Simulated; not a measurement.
# NiSe (Sederholmite) (P6_3/mmc): a series of runs

One crystal, NiSe (Sederholmite), is run at these levels: LDA, LDA+U; tasks: band structure.

Program: an electronic-structure code. These are calculated values, not measurements. Logs are shortened: lines on timing, memory, paths and dates and some standing lists are left out, and cuts for length are marked.

### 1 The structure

It takes space group P6_3/mmc (No. 194, hexagonal). The conventional cell has a = 3.661 Å, b = 3.661 Å, c = 5.356 Å, α = 90.00°, β = 90.00°, γ = 120.00°. Around Se (site symmetry -6m2) lie 6 Ni at 2.50 Å. Ni (site symmetry -3m) has 6 Se at 2.50 Å and 2 Ni at 2.68 Å as nearest neighbours.

### 2 Band structure, LDA, collinear spin, ferromagnetic start

The input, input.yaml:

```yaml
crystal:
  lattice:
    - [3.6613, 0.0, 0.0]
    - [-1.83065, 3.1707788109, 0.0]
    - [0.0, 0.0, 5.3562]
  atoms:
    - { symbol: Se, position: [0.6666666667, 0.3333333333, 0.75] }
    - { symbol: Se, position: [0.3333333333, 0.6666666667, 0.25] }
    - { symbol: Ni, position: [0.0, 0.0, 0.5], spin: 1.0 }
    - { symbol: Ni, position: [0.0, 0.0, 0.0], spin: 1.0 }
hamiltonian:
  xc: lda
  pseudopotentials: { kind: paw }
magnetization:
  spin_polarized: true
kpoints:
  mp_grid: { grid: [8, 8, 5] }
  band_path:
    path:
      - [[0.0, 0.0, 0.0], [0.5, 0.0, 0.0], [0.3333333333, 0.3333333333, 0.0], [0.0, 0.0, 0.0], [0.0, 0.0, 0.5], [0.5, 0.0, 0.5], [0.3333333333, 0.3333333333, 0.5], [0.0, 0.0, 0.5]]
      - [[0.5, 0.0, 0.5], [0.5, 0.0, 0.0]]
      - [[0.3333333333, 0.3333333333, 0.0], [0.3333333333, 0.3333333333, 0.5]]
    npoints: 14
scf:
  occupations: { method: fermi_dirac, width: 0.05 }
  n_extra_bands: 10
output:
  forces: true
  stress: true
  eigenvalues: true
  fatbands: true
```

Potentials or basis: built-in PAW.

Launch:

```bash
> dft run input.yaml --threads 2 --pin off --max-ram 5120MiB --backend cpu --events-out ev --progress --plain --runs-dir out
```

The log of the run:

```text
Warning: RAYON_NUM_THREADS=2 ignored (pool sized by the plan → 2); use --threads N
scf.n_extra_bands = 10 over 34 filled bands (N_el = 68.0): the run solves 44 bands
Engine: dft, x86_64-unknown-linux-gnu
Pseudopotentials: kind: paw
Pseudopotential: Se, paw, valence charge 16, recommended cutoff 420 eV (normal), Se.paw
Pseudopotential: Ni, paw, valence charge 18, recommended cutoff 420 eV (normal), Ni.paw
Functional definition: SPW92
  exchange = slater_x
  correlation = pw_c
Crystal: 4 atoms, lattice volume = 62.181 Å³
Basis set: ecut = 420 eV, 1193 PW (Γ)
Bands: 44, of which v1, the nominal top of the filled ones, is band 34 counted from 1 (33 counted from 0)
Symmetry: 24 space group operations
Space group: P63/mmc (ITA 194), of the structure as read, at distance tolerance 4.0e-5 Å
Magnetic group: BNS 194.263 (UNI 1493), of the structure as read, at distance tolerance 4.0e-5 Å
k-points: 30 of 320
Non-local potential: Se, projectors of the file, l = 0: 2, l = 1: 2, l = 2: 3, l = 3: 1
Non-local potential: Ni, projectors of the file, l = 0: 3, l = 1: 2, l = 2: 3, l = 3: 1
PAW form: soft (Blöchl's): semilocal exchange-correlation on the pseudo side does not see the compensation charge
PAW frozen core: Se, regenerated for the run's functional, and the local potential with it (the file was generated under x = pbe(κ = 0.804, μ = 0.2195149727645171), c = pbe(β = 0.06672455060314922))
PAW frozen core: Ni, regenerated for the run's functional, and the local potential with it (the file was generated under x = pbe(κ = 0.804, μ = 0.2195149727645171), c = pbe(β = 0.06672455060314922))
PAW one-centre angular grid: Se, 590 points (default); XC on 64 Gauss nodes
PAW one-centre angular grid: Ni, 590 points (default); XC on 64 Gauss nodes
Initial density: superposition of atomic densities (chi_scale 0.1, normalization cell)
Starting moments: Σ|m| = 2 μB on 2 of 4 sites
Initial wavefunctions: pseudopotential atomic-orbital guess
Functional: x = slater, c = lda
iter 1 solved again at ethr=1.08e-3 eV; its pass at ethr=3.10e-3 eV (dr2=7.38e-1 eV) is discarded
SCF iter   1: F=—  HF=-22310.604633 eV  |F-HF|=—  |Δ(HF+E_count)|=         —  Δρ=8.47e-2 (↑6.17e-2 ↓8.47e-2)  dr2=7.41e-1  dr2_m=2.88e0  M=0.260 μB ∫|m|=0.299 μB  β_m=0.30  ethr=1.08e-3  ⟨swp⟩=1.2  Hψ=12207  notcnv=0
Mixer restart at iter 1: flushing history
preconditioner: auto → Kerker (q_TF=auto, 2.769 Å⁻¹)  [metal: Δε(μ)=0.011 eV  Ē_g=9.996 eV  σ=0.050 eV  W_gap=0.05  n_scr=22 (ndim 8)  ℏωp=26.6 eV  f_vac=0.000  D(μ)=3.11/eV (n_scr^D=22)]
spin=Collinear: Kerker preconditioning applied to the charge; magnetization (m = ρ↑ − ρ↓) channel mixes plain (no charge-response kernel on spin).
SCF iter   2: F=—  HF=-22312.046371 eV  |F-HF|=—  |Δ(HF+E_count)|=    1.44e0  Δρ=7.13e-2 (↑4.17e-2 ↓7.13e-2)  dr2=9.57e-1  dr2_m=1.72e0  M=0.159 μB ∫|m|=0.194 μB  β_m=0.63  ethr=1.08e-3  ⟨swp⟩=2.0  Hψ=3236  notcnv=0
SCF iter   3: F=—  HF=-22314.558895 eV  |F-HF|=—  |Δ(HF+E_count)|=    2.51e0  Δρ=2.39e-2 (↑2.04e-2 ↓2.39e-2)  dr2=4.51e-1  dr2_m=3.43e-3  M=-0.004 μB ∫|m|=0.009 μB  β_m=0.56  ethr=1.08e-3  ⟨swp⟩=3.5  Hψ=5974  notcnv=0  defer=76
SCF iter   4: F=—  HF=-22314.374601 eV  |F-HF|=—  |Δ(HF+E_count)|=   1.84e-1  Δρ=1.16e-2 (↑1.16e-2 ↓9.07e-3)  dr2=3.60e-1  dr2_m=1.15e-3  M=-0.002 μB ∫|m|=0.003 μB  β_m=0.55  ethr=6.63e-4  ⟨swp⟩=3.0  Hψ=5641  notcnv=0  defer=154
SCF iter   5: F=—  HF=-22314.320675 eV  |F-HF|=—  |Δ(HF+E_count)|=   5.39e-2  Δρ=3.62e-3 (↑2.70e-3 ↓3.62e-3)  dr2=4.62e-2  dr2_m=7.32e-4  M=0.003 μB ∫|m|=0.007 μB  β_m=0.77  ethr=5.29e-4  ⟨swp⟩=2.0  Hψ=3122  notcnv=0  defer=154
SCF iter   6: F=—  HF=-22314.313950 eV  |F-HF|=—  |Δ(HF+E_count)|=   6.73e-3  Δρ=3.33e-3 (↑2.27e-3 ↓3.33e-3)  dr2=1.06e-2  dr2_m=2.26e-4  M=-0.003 μB ∫|m|=0.004 μB  β_m=0.89  ethr=6.80e-5  ⟨swp⟩=2.0  Hψ=3829  notcnv=0  defer=148
SCF iter   7: F=—  HF=-22314.314475 eV  |F-HF|=—  |Δ(HF+E_count)|=   5.25e-4  Δρ=7.68e-4 (↑4.98e-4 ↓7.68e-4)  dr2=6.87e-4  dr2_m=1.03e-4  M=-0.001 μB ∫|m|=0.001 μB  β_m=0.94  ethr=1.55e-5  ⟨swp⟩=2.0  Hψ=3536  notcnv=0  defer=148
SCF iter   8: F=—  HF=-22314.314529 eV  |F-HF|=—  |Δ(HF+E_count)|=   5.45e-5  Δρ=3.84e-4 (↑3.84e-4 ↓2.27e-4)  dr2=3.41e-4  dr2_m=5.64e-6  M=-0.000 μB ∫|m|=0.000 μB  β_m=0.85  ethr=1.01e-6  ⟨swp⟩=2.0  Hψ=4203  notcnv=0  defer=148
SCF iter   9: F=—  HF=-22314.314452 eV  |F-HF|=—  |Δ(HF+E_count)|=   7.66e-5  Δρ=7.92e-5 (↑5.74e-5 ↓7.92e-5)  dr2=1.34e-5  dr2_m=1.29e-7  M=0.000 μB ∫|m|=0.000 μB  β_m=0.87  ethr=5.01e-7  ⟨swp⟩=2.0  Hψ=3336  notcnv=0  defer=148
SCF iter  10: F=—  HF=-22314.314451 eV  |F-HF|=—  |Δ(HF+E_count)|=   1.65e-6  Δρ=4.36e-5 (↑4.36e-5 ↓4.04e-5)  dr2=3.65e-6  dr2_m=2.35e-9  M=0.000 μB ∫|m|=0.000 μB  β_m=0.94  ethr=1.97e-8  ⟨swp⟩=2.1  Hψ=3533  notcnv=0  defer=148
SCF iter  11: F=—  HF=-22314.314451 eV  |F-HF|=—  |Δ(HF+E_count)|=   2.17e-7  Δρ=2.32e-5 (↑2.32e-5 ↓1.96e-5)  dr2=9.17e-7  dr2_m=2.00e-9  M=0.000 μB ∫|m|=0.000 μB  β_m=0.97  ethr=5.36e-9  ⟨swp⟩=1.1  Hψ=2650  notcnv=0  defer=148
SCF iter  12: F=—  HF=-22314.314451 eV  |F-HF|=—  |Δ(HF+E_count)|=   6.59e-8  Δρ=1.20e-6 (↑8.33e-7 ↓1.20e-6)  dr2=1.82e-9  dr2_m=8.09e-11  M=0.000 μB ∫|m|=0.000 μB  β_m=0.98  ethr=1.35e-9  ⟨swp⟩=2.0  Hψ=3121  notcnv=0  defer=148
SCF iter  13: F=-22314.314451 eV  HF=-22314.314451 eV  |F-HF|=1.47e-9  |Δ(HF+E_count)|=  4.00e-11  Δρ=9.49e-7 (↑9.09e-7 ↓9.49e-7)  dr2=1.43e-9  dr2_m=3.36e-13  M=-0.000 μB ∫|m|=0.000 μB  ethr=2.68e-12  ⟨swp⟩=6.5  Hψ=10330  notcnv=0
SCF 1 converged in 13 iterations: F = -22314.314451 eV  dr2 = 1.43e-9
WARN: the starting moments were not kept: the SCF closed with an absolute magnetisation of 3.3e-7 μB, where they sum to 2 μB in size (2 sites). That is at most 0.1 of that sum. Measured as dr2_m measures the in/out step, that magnetisation stands 1.3e-13 eV from none, at or under the dr2_threshold of 1.0e-7 eV: it is no larger than a step whose dr2_m would equal this threshold. The system may hold no moment; this SCF shows only that its start led to no more than that. To try another start: raise the starting moments (crystal.atoms[].spin, magnetization.per_species, magnetization.initial_magnetization, or on a non-collinear deck that types none of these the spinor_matrix: blocks that start its atoms; where the total moment is fixed, keep their sum and leave initial_magnetization as it is; typed ones take the place of any that the run laid by itself, positive ones on a crystal's lanthanoids without a Hubbard term where scf.initial_density.shell_occupations: [] is typed) or, if the notice of its spin-set hold's release reads "site moments contracting" or "site moments show no strong build", lengthen the hold (scf.mixing.spin_hold: { on: { confirm: 4 } }). Each may lead to a state that holds a moment. A second SCF, from the converged charge density, with the starting moments and any scf.initial_density.shell_occupations laid on it anew, would have followed, and was not run: the deck does not ask for one (magnetization.retry_lost_moments is false, the default). To let it run, set magnetization.retry_lost_moments: true and run the deck again, where that key's refused combinations let it; where memory then withholds it, that run's warning says so.
NSCF: frozen V_eff on 129 k-points
SCF converged after 13 iterations
Magnetization: -0.0000 μB (34.0000 up, 34.0000 down)
Absolute magnetization: 0.0000 μB (∫|ρ↑−ρ↓|, with the PAW one-centre terms)
Spin contamination: 0.0000 ħ² per cell (⟨S²⟩ above its minimum at these occupations)
Per-site moments (μB) at R_I (Å): [(8.994368459819149e-9, 1.0321923353905347), (8.994368271219904e-9, 1.0321923353905347), (-1.422227713053923e-7, 1.0321923353905347), (-1.422227711434478e-7, 1.0321923353905347)]
Free energy (F): -22314.314451 eV
Harris-Foulkes:  -22314.314451 eV  (|F-HF|=1.47e-9)
Internal energy: -22314.295234 eV  (E = F + TS)
E sigma→0 (E₀):  -22314.304843 eV
Entropy (-TS):   -0.019217 eV (-4.804 meV/atom)
Fermi energy:    13.671616 eV
--- Per-component energies (eV) ---
  E_band       = -1344.229235
  E_kinetic    = 806.341244
  E_local      = -12163.150387  (includes V_loc(G=0)·N_el)
  E_nonlocal   = 116.295570
  E_hartree    = 5480.165440
  E_xc         = -375.064929
  E_vxc        = -414.344506  (∫ρ·V_xc dr)
  E_paw        = -6794.093823  (= ΣΔE_a)
  E_vpaw       = -649.705896  (= ΣTr[D̂ρ^β])
  E_aug_tail   = -0.000313  (compensation charges beyond the density's cutoff)
  E_ewald      = -9390.091001
  E_core_change = 5.302965  (= ΣΔE_core)
  E_smearing   = -0.019217  (= −TS)
  E_closure    = 0.000000  (closes the sum)
  Σ components = -22314.314451   (vs F -22314.314451, Δ=0.00e0)
--- Forces (eV/Å), atoms counted from 1 ---
  atom   1  Se    -0.00000000    -0.00000000     0.00000000
  atom   2  Se    -0.00000000     0.00000000     0.00000000
  atom   3  Ni    -0.00000000     0.00000000     0.00000000
  atom   4  Ni     0.00000000    -0.00000000     0.00000000
  max |Σ_I F_I| component: 2.78e-17 eV/Å
--- Stress (GPa, compression-positive) ---
       -8.721691       0.000000      -0.000000
        0.000000      -8.721691      -0.000000
       -0.000000      -0.000000     -12.447623
  P = ⅓ Tr σ = -9.9637 GPa (-99.637 kbar)
--- Band table (eV; the first three rows and the last of 60) ---
  k-point 0 ↑: bands = ["-88.6308", "-88.6264", "-49.4962", "-49.4856", "-49.4856", "-49.4806", "-49.4806", "-49.4418", "-34.9899", "-34.9899", "-34.9897", "-34.9897", "-34.9879", "-34.9879", "-34.9854", "-34.9854", "-34.9831", "-34.9828", "-1.9229", "0.3178", "6.4852", "9.2379", "9.2379", "10.7943", "11.4286", "11.4286", "11.6354", "11.6354", "12.3959", "12.3959", "12.4256", "12.4256", "13.4506", "13.6748", "15.2060", "15.2060", "16.6496", "16.8278", "20.0988", "20.0988", "23.3843", "23.3843", "24.1059", "24.4129"]
  k-point 1 ↑: bands = ["-88.6304", "-88.6268", "-49.4910", "-49.4851", "-49.4851", "-49.4810", "-49.4810", "-49.4470", "-34.9899", "-34.9899", "-34.9898", "-34.9898", "-34.9876", "-34.9876", "-34.9856", "-34.9856", "-34.9830", "-34.9829", "-1.7704", "-0.0041", "7.0599", "9.3652", "9.3652", "10.8141", "11.0742", "11.0742", "11.5005", "11.5005", "12.1812", "12.1812", "12.7509", "13.1389", "13.1617", "13.1617", "15.0839", "15.0839", "17.0429", "17.6334", "20.0972", "20.0972", "22.1132", "22.1132", "23.4769", "23.4981"]
  k-point 2 ↑: bands = ["-88.6293", "-88.6279", "-49.4839", "-49.4839", "-49.4823", "-49.4823", "-49.4775", "-49.4607", "-34.9899", "-34.9899", "-34.9899", "-34.9899", "-34.9870", "-34.9870", "-34.9862", "-34.9862", "-34.9830", "-34.9829", "-1.3324", "-0.6817", "8.4584", "9.7382", "9.7382", "10.0948", "10.3288", "10.3288", "11.6957", "11.6957", "11.9525", "11.9525", "12.0549", "12.5103", "14.0212", "14.0212", "14.6937", "14.6937", "17.8963", "18.3851", "20.2826", "20.2826", "20.9262", "20.9262", "22.2758", "22.4746"]
  k-point 29 ↓: bands = ["-88.6292", "-88.6279", "-49.4851", "-49.4847", "-49.4835", "-49.4831", "-49.4773", "-49.4605", "-34.9895", "-34.9893", "-34.9891", "-34.9890", "-34.9874", "-34.9871", "-34.9870", "-34.9863", "-34.9822", "-34.9821", "0.0710", "0.1397", "7.0989", "7.4617", "8.0600", "8.6051", "10.0258", "10.0517", "11.7333", "11.9262", "11.9707", "12.1291", "12.2297", "12.2940", "12.5355", "12.7251", "14.7337", "15.1274", "18.4393", "19.3961", "19.7186", "20.5593", "21.8898", "22.6721", "23.8731", "24.0347"]
```

It took 36 s on 2 threads of Intel Xeon at 2.50GHz (Skylake/Cascade Lake), shared host; peak memory 0.57 GiB.

What came out:

```yaml
Free_energy: -22314.3145 eV
Pressure: -10.0 GPa
Band_gap_on_the_k_mesh: none (metal or under the smearing width)
Net_moment: 0.00 μB per cell
Absolute_moment: 0.00 μB per cell
```

Stress tensor (GPa, compression positive):
```
 -8.72   0.00   0.00
  0.00  -8.72   0.00
  0.00   0.00 -12.45
```

Levels at the corners of the path, in eV from the Fermi level:
Spin up:
| point | band 30 | band 31 | band 32 | band 33 | band 34 | band 35 | band 36 | band 37 | band 38 | band 39 |
| --- | --- | --- | --- | --- | --- | --- | --- | --- | --- | --- |
| Γ | -1.28 | -1.25 | -1.25 | -0.22 | 0.00 | 1.53 | 1.53 | 2.98 | 3.16 | 6.43 |
| M | -1.65 | -1.49 | -1.25 | -1.20 | -0.92 | 0.62 | 1.76 | 4.26 | 4.29 | 4.85 |
| K | -1.36 | -1.36 | -1.31 | -0.71 | -0.71 | -0.30 | -0.30 | 2.66 | 7.11 | 8.58 |
| Γ | -1.28 | -1.25 | -1.25 | -0.22 | 0.00 | 1.53 | 1.53 | 2.98 | 3.16 | 6.43 |
| A | -1.85 | -1.45 | -1.45 | 0.72 | 0.72 | 0.72 | 0.72 | 4.60 | 4.60 | 6.86 |
| L | -1.54 | -1.46 | -1.46 | -0.27 | -0.27 | 0.32 | 0.32 | 3.47 | 3.47 | 6.66 |
| H | -1.74 | -1.35 | -1.35 | -1.12 | -1.12 | 1.55 | 1.55 | 5.53 | 5.53 | 6.10 |
| A | -1.85 | -1.45 | -1.45 | 0.72 | 0.72 | 0.72 | 0.72 | 4.60 | 4.60 | 6.86 |
| L | -1.54 | -1.46 | -1.46 | -0.27 | -0.27 | 0.32 | 0.32 | 3.47 | 3.47 | 6.66 |
| M | -1.65 | -1.49 | -1.25 | -1.20 | -0.92 | 0.62 | 1.76 | 4.26 | 4.29 | 4.85 |
| K | -1.36 | -1.36 | -1.31 | -0.71 | -0.71 | -0.30 | -0.30 | 2.66 | 7.11 | 8.58 |
| H | -1.74 | -1.35 | -1.35 | -1.12 | -1.12 | 1.55 | 1.55 | 5.53 | 5.53 | 6.10 |
Spin down:
| point | band 30 | band 31 | band 32 | band 33 | band 34 | band 35 | band 36 | band 37 | band 38 | band 39 |
| --- | --- | --- | --- | --- | --- | --- | --- | --- | --- | --- |
| Γ | -1.28 | -1.25 | -1.25 | -0.22 | 0.00 | 1.53 | 1.53 | 2.98 | 3.16 | 6.43 |
| M | -1.65 | -1.49 | -1.25 | -1.20 | -0.92 | 0.62 | 1.76 | 4.26 | 4.29 | 4.85 |
| K | -1.36 | -1.36 | -1.31 | -0.71 | -0.71 | -0.30 | -0.30 | 2.66 | 7.11 | 8.58 |
| Γ | -1.28 | -1.25 | -1.25 | -0.22 | 0.00 | 1.53 | 1.53 | 2.98 | 3.16 | 6.43 |
| A | -1.85 | -1.45 | -1.45 | 0.72 | 0.72 | 0.72 | 0.72 | 4.60 | 4.60 | 6.86 |
| L | -1.54 | -1.46 | -1.46 | -0.27 | -0.27 | 0.32 | 0.32 | 3.47 | 3.47 | 6.66 |
| H | -1.74 | -1.35 | -1.35 | -1.12 | -1.12 | 1.55 | 1.55 | 5.53 | 5.53 | 6.10 |
| A | -1.85 | -1.45 | -1.45 | 0.72 | 0.72 | 0.72 | 0.72 | 4.60 | 4.60 | 6.86 |
| L | -1.54 | -1.46 | -1.46 | -0.27 | -0.27 | 0.32 | 0.32 | 3.47 | 3.47 | 6.66 |
| M | -1.65 | -1.49 | -1.25 | -1.20 | -0.92 | 0.62 | 1.76 | 4.26 | 4.29 | 4.85 |
| K | -1.36 | -1.36 | -1.31 | -0.71 | -0.71 | -0.30 | -0.30 | 2.66 | 7.11 | 8.58 |
| H | -1.74 | -1.35 | -1.35 | -1.12 | -1.12 | 1.55 | 1.55 | 5.53 | 5.53 | 6.10 |

Caveat: the PAW data sets come from PBE, with cores solved anew for the run's functional, which leaves a small shift of forces and pressure; the starting moments weren't kept.

### 3 Band structure, LDA+U, collinear spin, ferromagnetic start

Changes to input.yaml since step 2:

```diff
@@ -13,2 +13,3 @@
   pseudopotentials: { kind: paw }
+  hubbard: { sites: [{ species: Ni, l: d, u_eff: 6.2 }] }
 magnetization:
@@ -30,2 +31,6 @@
   eigenvalues: true
-  fatbands: true
+  fatbands: false
+  write_density: true
+  write_potential: true
+  elf: true
+  volumetric_format: npy
```

Potentials or basis: built-in PAW.

Launch:

```bash
> dft run input.yaml --threads 2 --pin off --max-ram 5120MiB --backend cpu --events-out ev --progress --plain --runs-dir out
```

Run time: 7.9 min. Hardware: 2 threads of Intel Xeon at 2.50GHz (Skylake/Cascade Lake), shared host; peak memory 1.6 GiB.

It converged, with:

```yaml
Free_energy: -22309.4295 eV
Pressure: -1.5 GPa
Largest_force: 0.065 eV/Å
Band_gap_on_the_k_mesh: none (metal or under the smearing width)
Net_moment: -0.11 μB per cell
Absolute_moment: 2.45 μB per cell
Site_moments: Se -0.01; Ni -1.10, +1.02 μB
```

Forces on the atoms (eV/Å):
```
Se   0.017  0.010 -0.062
Se  -0.017 -0.010  0.062
Ni   0.000  0.000  0.000
Ni   0.000  0.000  0.000
```

Stress tensor (GPa, compression positive):
```
-1.30  0.07 -0.40
 0.07 -1.38 -0.23
-0.40 -0.23 -1.84
```

Levels at the corners of the path, in eV from the Fermi level:
Spin up:
```
point  band 30  band 31  band 32  band 33  band 34  band 35  band 36  band 37  band 38  band 39
    Γ    -2.19    -1.94    -0.93    -0.93     0.36     1.57     1.70     3.20     3.35     6.64
    M    -3.93    -3.61    -3.37    -1.72    -1.53     0.58     2.05     4.28     4.51     5.01
    K    -3.59    -3.28    -3.26    -2.08    -1.95     0.25     0.44     2.61     7.34     8.83
    Γ    -2.19    -1.94    -0.93    -0.93     0.36     1.57     1.70     3.20     3.35     6.64
    A    -2.76    -2.69    -2.60    -0.04     0.08     1.41     1.53     4.67     4.76     7.01
    L    -3.77    -3.02    -2.63    -1.28    -0.74     0.61     1.07     3.66     3.71     6.80
    H    -4.02    -3.28    -3.24    -1.63    -1.59     1.80     1.87     5.74     5.75     6.30
    A    -2.76    -2.69    -2.60    -0.04     0.08     1.41     1.53     4.67     4.76     7.01
    L    -3.77    -3.02    -2.63    -1.28    -0.74     0.61     1.07     3.66     3.71     6.80
    M    -3.93    -3.61    -3.37    -1.72    -1.53     0.58     2.05     4.28     4.51     5.01
    K    -3.59    -3.28    -3.26    -2.08    -1.95     0.25     0.44     2.61     7.34     8.83
    H    -4.02    -3.28    -3.24    -1.63    -1.59     1.80     1.87     5.74     5.75     6.30
```
Spin down:
| point | band 32 | band 33 | band 34 | band 35 | band 36 | band 37 |
| --- | --- | --- | --- | --- | --- | --- |
| Γ | -0.95 | -0.93 | 0.35 | 1.27 | 2.08 | 3.19 |
| M | -3.38 | -2.48 | -1.29 | 1.31 | 1.65 | 4.27 |
| K | -3.28 | -2.06 | -2.00 | -0.35 | 1.14 | 2.60 |
| Γ | -0.95 | -0.93 | 0.35 | 1.27 | 2.08 | 3.19 |
| A | -2.34 | -0.06 | -0.05 | 1.05 | 2.03 | 4.64 |
| L | -2.29 | -1.43 | -0.75 | -0.05 | 1.82 | 3.59 |
| H | -3.11 | -2.21 | -1.20 | 1.50 | 2.27 | 5.72 |
| A | -2.34 | -0.06 | -0.05 | 1.05 | 2.03 | 4.64 |
| L | -2.29 | -1.43 | -0.75 | -0.05 | 1.82 | 3.59 |
| M | -3.38 | -2.48 | -1.29 | 1.31 | 1.65 | 4.27 |
| K | -3.28 | -2.06 | -2.00 | -0.35 | 1.14 | 2.60 |
| H | -3.11 | -2.21 | -1.20 | 1.50 | 2.27 | 5.72 |

Eigenvalues of the final occupation matrices:
| site | spin | trace | eigenvalues |
| --- | --- | --- | --- |
| site 1 | 1 | 3.83 | 0.42 0.46 0.98 0.98 0.98 |
| site 1 | 2 | 4.92 | 0.97 0.98 0.99 0.99 0.99 |
| site 2 | 1 | 4.90 | 0.97 0.98 0.98 0.99 0.99 |
| site 2 | 2 | 3.88 | 0.30 0.64 0.98 0.98 0.98 |

Caveat: the magnetic or orbital state may not be the lowest; the PAW data sets come from PBE, with cores solved anew for the run's functional, which leaves a small shift of forces and pressure; the starting moments weren't kept. The state reached can hang on the start; a lower one may exist.
